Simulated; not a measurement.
The system is LaS.

```
CELL_PARAMETERS angstrom
0.00000 2.92700 2.92700
2.92700 0.00000 2.92700
2.92700 2.92700 0.00000
ATOMIC_POSITIONS crystal
La 0.00000 0.00000 0.00000
S 0.50000 0.50000 0.50000
```

Base run:

* Program: an electronic-structure code
* Functional: LDA
* Potentials or basis: all-electron LAPW, scalar-relativistic
* Cutoff: 167 eV
* Density cutoff: 670 eV
* Basis error allowed: 0.001 eV/atom
* k mesh: 8 × 8 × 8
* Occupations: fermi-dirac, width 0.05 eV
* Spin: no spin polarisation

Its results: pressure -3.7 GPa.

Question: After a change of settings the same cell gave: pressure -2.0 GPa. Which change was it?
A. functional from LDA to PBEsol; hubbard terms from none to La f U = 6 eV
B. functional from LDA to PBEsol; potentials or basis from all-electron LAPW, scalar-relativistic to all-electron LAPW, non-relativistic
C. functional from LDA to PBEsol
D. functional from LDA to r2SCAN

Answer: C.

PBEsol binds less tightly than LDA, so the same cell stands under more pressure.

Not every run made on this cell is shown here.

Timing: 12 timed runs behind this (inputs of 2 atoms) needed 2.2 to 7.3 s of wall time each (median 4.9 s), on 2 threads of various AMD EPYC and Arm Neoverse processors. The hosts were shared with other jobs. The program was a development build.
